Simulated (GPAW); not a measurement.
# TiO (P-62m) in GPAW: a series of runs

The runs below take TiO through single point, with RPBE.

All numbers are computed with GPAW 26.7.0; they aren't measurements. Logs are shortened: lines on timing, memory, paths and dates and some standing lists are left out, and cuts for length are marked. The log counts tension as positive stress, the text compression.

## Step 1: The crystal as given

It takes space group P-62m (No. 189, hexagonal). The conventional cell has a = 4.989 Å, b = 4.989 Å, c = 2.873 Å, α = 90.00°, β = 90.00°, γ = 120.00°. Around Ti (site symmetry -62m) lie 3 O at 1.97 Å. Ti (site symmetry -6) is surrounded by 6 O at 2.10 Å. O (site symmetry m2m) is surrounded by 5 Ti at 1.97 to 2.10 Å.

The cell comes from a database or a generator and needn't be the stable form of this composition.

## Step 2: Single point, RPBE

Input file run.py:

```python
from ase.dft.bandgap import bandgap
from ase.io import read, write
from ase.units import Bohr, GPa
from gpaw import GPAW, PW
from gpaw.elf import elf_from_dft_calculation

atoms = read('TiO.xyz')

calc = GPAW(mode=PW(800),
            xc='RPBE',
            kpts={'size': (6, 6, 9), 'gamma': True},
            occupations={'name': 'methfessel-paxton', 'order': 0, 'width': 0.1},
            nbands=49,
            convergence={'density': 1e-05, 'energy': 1e-05},
            maxiter=150,
            txt='gpaw.txt')
atoms.calc = calc
energy = atoms.get_potential_energy()
forces = atoms.get_forces()
stress = atoms.get_stress()
calc.write('gs.gpw')
write('result.traj', atoms)
print(f'Energy: {energy:.6f} eV')
print('Forces (eV/A):')
print(forces.round(4))
print('Stress (GPa):', (stress / GPa).round(3))
print('Fermi level:', round(calc.get_fermi_level(), 4), 'eV')
print(f'Gap: {bandgap(calc)[0]:.4f} eV, direct: {bandgap(calc, direct=True)[0]:.4f} eV')

# fields on the real-space grid
write('density.cube', atoms, data=calc.get_pseudo_density() * Bohr**3)
write('potential.cube', atoms, data=calc.get_electrostatic_potential())
write('elf.cube', atoms, data=elf_from_dft_calculation(calc).data)
```

Input file TiO.xyz:

```xyz
6
Lattice="4.9890877720 0.0000000000 0.0000000000 -2.4945438860 4.3206767523 0.0000000000 0.0000000000 0.0000000000 2.8733134400" Properties=species:S:1:pos:R:3 pbc="T T T"
Ti     0.0000000000      0.0000000000      0.0000000000
Ti    -0.0000000002      2.8804511683      1.4366567200
Ti     2.4945438862      1.4402255840      1.4366567200
O     -0.9839497862      1.7042510219      0.0000000000
O      1.9678995725      0.0000000000      0.0000000000
O      1.5105940998      2.6164257304      0.0000000000
```

Potentials or basis: the program's PAW data sets (release 1.2.1) made for this functional, pw.

The run is started by

```bash
> OMP_NUM_THREADS=1 python run.py
```

gpaw.txt:

```text
__  _  _
 | _ |_)|_||  |
 |__||  | ||/\| - 26.7.0

Input parameters:
  mode=PW(ecut=800.0),
  convergence={'density': 1e-05, 'energy': 1e-05},
  kpts=MonkhorstPack(size=(6, 6, 9), gamma=True),
  maxiter=150,
  nbands=49,
  occupations=Occupations(name='methfessel-paxton', order=0, width=0.1),
  xc=XC(name='RPBE')

Diagonalizing LCAO Hamiltonian
Converting LCAO to pw mode

           Ti
                Ti
        O      O
         Ti   O

Atoms  # Å, Bohr magnetons
|   | symbol |         x |        y |        z |    initial magnetic moments |
|---|--------|-----------|----------|----------|-----------------------------|
| 0 |     Ti |  0.000000 | 0.000000 | 0.000000 | ( 0.0000,  0.0000,  0.0000) |
| 1 |     Ti | -0.000000 | 2.880451 | 1.436657 | ( 0.0000,  0.0000,  0.0000) |
| 2 |     Ti |  2.494544 | 1.440226 | 1.436657 | ( 0.0000,  0.0000,  0.0000) |
| 3 |      O | -0.983950 | 1.704251 | 0.000000 | ( 0.0000,  0.0000,  0.0000) |
| 4 |      O |  1.967900 | 0.000000 | 0.000000 | ( 0.0000,  0.0000,  0.0000) |
| 5 |      O |  1.510594 | 2.616426 | 0.000000 | ( 0.0000,  0.0000,  0.0000) |

Unit cell  # Å
| periodic |         x |        y |        z |  lengths |     angles |
|----------|-----------|----------|----------|----------|------------|
|      yes |  4.989088 | 0.000000 | 0.000000 | 4.989088 |  90.000000 |
|      yes | -2.494544 | 4.320677 | 0.000000 | 4.989088 |  90.000000 |
|      yes |  0.000000 | 0.000000 | 2.873313 | 2.873313 | 120.000000 |

Number of symmetries: 12
Symmetry operations  # r_c * U_cc + t_c -> r_c
|    | kind |            matrix            |
|----|------|------------------------------|
|  0 |  E   |  1, 0, 0,  0, 1, 0,  0, 0, 1 |
|  1 |  σ   |  1, 0, 0,  0, 1, 0,  0, 0,-1 |
|  2 |  σ   |  1, 0, 0, -1,-1, 0,  0, 0, 1 |
|  3 |  C2  |  1, 0, 0, -1,-1, 0,  0, 0,-1 |
|  4 |  σ   |  0, 1, 0,  1, 0, 0,  0, 0, 1 |
|  5 |  C2  |  0, 1, 0,  1, 0, 0,  0, 0,-1 |
|  6 |  C3  |  0, 1, 0, -1,-1, 0,  0, 0, 1 |
|  7 |  S3  |  0, 1, 0, -1,-1, 0,  0, 0,-1 |
|  8 |  C3  | -1,-1, 0,  1, 0, 0,  0, 0, 1 |
|  9 |  S3  | -1,-1, 0,  1, 0, 0,  0, 0,-1 |
| 10 |  σ   | -1,-1, 0,  0, 1, 0,  0, 0, 1 |
| 11 |  C2  | -1,-1, 0,  0, 1, 0,  0, 0,-1 |

BZ-sampling:
  Number of BZ points: 324
  Number of IBZ points: 35

  Monkhorst-Pack size: [6, 6, 9]
  Monkhorst-Pack shift: [0.08333333333333333, 0.08333333333333333, 0.0]

K-points  # in reciprocal-cell coordinates
|     |                                coordinates |     weight |
|-----|--------------------------------------------|------------|
|   0 | (  0.00000000,   0.00000000,   0.00000000) | 0.00308642 |
|   1 | (  0.00000000,   0.00000000,   0.11111111) | 0.00617284 |
|   2 | (  0.00000000,   0.00000000,   0.22222222) | 0.00617284 |
|   3 | (  0.00000000,   0.00000000,   0.33333333) | 0.00617284 |
|   4 | (  0.00000000,   0.00000000,   0.44444444) | 0.00617284 |
|   5 | (  0.16666667,   0.00000000,   0.00000000) | 0.01851852 |
|   6 | (  0.16666667,   0.00000000,   0.11111111) | 0.03703704 |
|   7 | (  0.16666667,   0.00000000,   0.22222222) | 0.03703704 |
|   8 | (  0.16666667,   0.00000000,   0.33333333) | 0.03703704 |
|   9 | (  0.16666667,   0.00000000,   0.44444444) | 0.03703704 |
| ... |                                            |            |
|  34 | (  0.50000000,   0.50000000,   0.44444444) | 0.01851852 |

Plane wave coefficients: 3206
Cutoff: 800.0 eV

Spin-components: 1 (collinear spins)
Bands:           49
Projectors:      33
Spin-degeneracy: 2
Datatype:        complex128

Parallelization:
  kpt:    1
  domain: 1
  band:   1

Density:
  Valence electrons: 54.0
  Components: 1
  Grid points: [35 35 20]
  Charge: 0.0  # |e|

Potential:
  Grid points: [35 35 20]

species:
  Ti:
    name:    Titanium
    Z:       22.0
    valence: 12
    core:    10
    charge:  0.0  # [|e|]
    compensation charges:
      type: gauss
      rc: 0.38  # [Å]
      lmax: 2
    cutoffs:
      filter: 2.23  # [Å]
      core: 1.02  # [Å]
    projectors
    | kind |    occ | energy [eV] | rcut [Å] |
    |------|--------|-------------|----------|
    |   3s |  2.000 |     -62.726 |    1.270 |
    |   4s |  2.000 |      -4.420 |    1.270 |
    |   3p |  6.000 |     -38.898 |    1.058 |
    |   4p |  0.000 |      -1.472 |    1.058 |
    |   3d |  2.000 |      -4.207 |    1.058 |
    |    d |        |      23.004 |    1.058 |

    Using partial waves for Ti as LCAO basis

  O:
    name:    Oxygen
    Z:       8.0
    valence: 6
    core:    2
    charge:  0.0  # [|e|]
    compensation charges:
      type: gauss
      rc: 0.21  # [Å]
      lmax: 2
    cutoffs:
      filter: 1.17  # [Å]
      core: 0.83  # [Å]
    projectors
    | kind |    occ | energy [eV] | rcut [Å] |
    |------|--------|-------------|----------|
    |   2s |  2.000 |     -24.041 |    0.688 |
    |   2p |  4.000 |      -8.984 |    0.598 |
    |    s |        |       3.170 |    0.688 |
    |    p |        |      18.228 |    0.598 |
    |    d |        |       0.000 |    0.619 |

    Using partial waves for O as LCAO basis

Reference energy: -75815.298292  # eV

eigensolver:
  PPCG
  Converge bands: occupied
  niter=2

density mixing:
  MSR1-Mixer
  Pratt-step length: 0.05
  Maximum mixing coefficient: 0.75
  Old densities: 10
  SVD Regularization: 0.005
  Good broyden scale: 1.0
  Trust region scale: 1.0
  Backstep threshold: 4.0
  History deletion threshold: 6.0
  Fourier metric: weight=20.0, sigma=0.015

occupation numbers:
  Methfessel-Paxton:
    width: 0.1000  # eV
    order: 0

poisson solver:
  ecut: 6400.0  # eV

xc functional:
  name: RPBE with 2 nearest neighbor stencil

convergence criteria:
[... 6 lines left out ...]
|iter     | |      energy | eigst |  dens |
|---------|-|-------------|-------|-------|
|iter:   1| |  -51.988408 | +0.26 |       |
|iter:   2| |  -50.729520 | -1.67 | -1.02 |
|iter:   3| |  -48.795637 | -0.71 | -1.08 |
|iter:   4| |  -48.969006 | -1.62 | -1.36 |
|iter:   5| |  -48.118200 | -2.04 | -1.31 |
|iter:   6| |  -48.162790 | -2.71 | -1.77 |
|iter:   7| |  -48.165653 | -3.06 | -2.08 |
|iter:   8| |  -48.165729 | -4.53 | -2.92 |
|iter:   9| |  -48.165779c| -5.53 | -3.40 |
|iter:  10| |  -48.165782c| -6.78 | -4.01 |
|iter:  11| |  -48.165782c| -7.95c| -4.63 |
|iter:  12| |  -48.165782c| -8.33c| -5.26c|

Converged in 12 steps
Energy contributions relative to reference atoms: (reference = -75815.298292)

Energy contributions:
  Kinetic:          61.203431
  Coulomb:         -63.160869
  Zero:              0.767302
  External:          0.000000
  Xc:              -46.974221
  Entropy:          -0.002849
  Spinorbit:         0.000000
  ----------------------------
  Free energy:     -48.167207
  Extrapolated:    -48.165782

dipole moment: (-14.924187, -25.849450, -33.312969)  # |e|*Ang

Fermi level: 11.490
Eigenvalues  # (at kpt = [0.000, 0.000, 0.000])
| band index |      eig [eV] | occ [0-2] |
|------------|---------------|-----------|
|          0 |       -46.972 |     2.000 |
|        ... |               |           |
|         20 |         4.942 |     2.000 |
|         21 |         5.622 |     2.000 |
|         22 |         5.622 |     2.000 |
|         23 |         5.935 |     2.000 |
|         24 |         8.049 |     2.000 |
|         25 |        10.644 |     2.000 |
[... 8 lines left out ...]
|         34 |        13.217 |     0.000 |
|         35 |        13.440 |     0.000 |
|        ... |               |           |
|         48 |        28.823 |     0.000 |

No gap
No difference between direct/indirect transitions

Forces  # eV/Ang
|        x |        y |       z |
|----------|----------|---------|
|  0.00000 |  0.00000 | 0.00000 |  # Ti   0
|  0.00000 | -0.00000 | 0.00000 |  # Ti   1
|  0.00000 |  0.00000 | 0.00000 |  # Ti   2
| -0.02482 |  0.04300 | 0.00000 |  # O    3
|  0.04965 | -0.00000 | 0.00000 |  # O    4
| -0.02482 | -0.04300 | 0.00000 |  # O    5

Stress tensor  # eV/Ang^3
|         x |         y |         z |
|-----------|-----------|-----------|
| -0.056851 |  0.000000 |  0.000000 |
|  0.000000 | -0.056851 |  0.000000 |
|  0.000000 |  0.000000 | -0.051904 |

# Writing to gs.gpw (mode='')
```

Wall time 2 min (1 thread of Arm Neoverse V2, shared host); peak memory 0.3 GiB.

Results:

```yaml
Free_energy: -48.1672 eV
Pressure: 8.8 GPa
Largest_force: 0.050 eV/Å
Band_gap_on_the_k_mesh: none (metal or under the smearing width)
```

Forces on the atoms (eV/Å):
```
Ti   0.000  0.000  0.000
Ti   0.000  0.000  0.000
Ti   0.000  0.000  0.000
O   -0.025  0.043  0.000
O    0.050  0.000  0.000
O   -0.025 -0.043  0.000
```

Stress tensor (GPa, compression positive):
```
9.11 0.00 0.00
0.00 9.11 0.00
0.00 0.00 8.32
```

Levels at points of the mesh, in eV from the Fermi level:
```
           k point  band 24  band 25  band 26  band 27  band 28  band 29  band 30  band 31
(0.00, 0.00, 0.00)    -5.55    -3.44    -0.85    -0.82    -0.82     0.33     0.33     0.77
(0.50, 0.50, 0.00)    -5.27    -2.53    -2.06    -1.76     0.35     0.93     1.09     1.33
```

Caveat: semilocal functionals often make such compounds metallic where correlation or magnetic order opens a gap, which also shifts bond lengths.

## Step 3: Single point, RPBE

Input file run.py:

```python
from ase import Atoms
from ase.dft.bandgap import bandgap
from ase.io import write
from ase.units import GPa
from gpaw import GPAW, PW

atoms = Atoms(['Ti', 'Ti', 'Ti', 'O', 'O', 'O'],
              cell=[[4.989087772, 0.0, 0.0],
                    [-2.494543886, 4.3206767523, 0.0],
                    [0.0, 0.0, 2.87331344]],
              scaled_positions=[[0.0, 0.0, 0.0],
                                [0.3333333333, 0.6666666667, 0.5],
                                [0.6666666667, 0.3333333333, 0.5],
                                [0.0, 0.39444076, 0.0],
                                [0.39444076, 0.0, 0.0],
                                [0.60555924, 0.60555924, 0.0]],
              pbc=True)

calc = GPAW(mode=PW(800),
            xc='RPBE',
            kpts={'size': (6, 6, 9), 'gamma': True},
            occupations={'name': 'methfessel-paxton', 'order': 0, 'width': 0.05},
            nbands=49,
            convergence={'density': 1e-05, 'energy': 1e-05},
            maxiter=150,
            txt='gpaw.txt')
atoms.calc = calc
energy = atoms.get_potential_energy()
forces = atoms.get_forces()
stress = atoms.get_stress()
calc.write('gs.gpw')
write('result.traj', atoms)
print(f'Energy: {energy:.6f} eV')
print('Forces (eV/A):')
print(forces.round(4))
print('Stress (GPa):', (stress / GPa).round(3))
print('Fermi level:', round(calc.get_fermi_level(), 4), 'eV')
print(f'Gap: {bandgap(calc)[0]:.4f} eV, direct: {bandgap(calc, direct=True)[0]:.4f} eV')
```

Potentials or basis: the program's PAW data sets (release 1.2.1) made for this functional, pw.

The run is started by

```bash
> OMP_NUM_THREADS=1 python run.py
```

It took 2 min on 1 thread of Arm Neoverse V2, shared host; peak memory 0.3 GiB.

The run converged. Its results:

| Item | Value |
| --- | --- |
| Free energy | -48.1660 eV |
| Pressure | 8.8 GPa |
| Largest force | 0.050 eV/Å |
| Band gap on the k mesh | none (metal or under the smearing width) |

Forces on the atoms (eV/Å):
```
Ti   0.000  0.000  0.000
Ti   0.000  0.000  0.000
Ti   0.000  0.000  0.000
O   -0.025  0.043  0.000
O    0.050  0.000  0.000
O   -0.025 -0.043  0.000
```

Stress tensor (GPa, compression positive):
```
9.10 0.00 0.00
0.00 9.10 0.00
0.00 0.00 8.33
```

Levels at points of the mesh, in eV from the Fermi level:
```
           k point  band 25  band 26  band 27  band 28  band 29  band 30
(0.00, 0.00, 0.00)    -3.43    -0.84    -0.82    -0.82     0.34     0.34
(0.50, 0.50, 0.00)    -2.52    -2.05    -1.76     0.36     0.94     1.10
```

Caveat: semilocal functionals often make such compounds metallic where correlation or magnetic order opens a gap, which also shifts bond lengths.
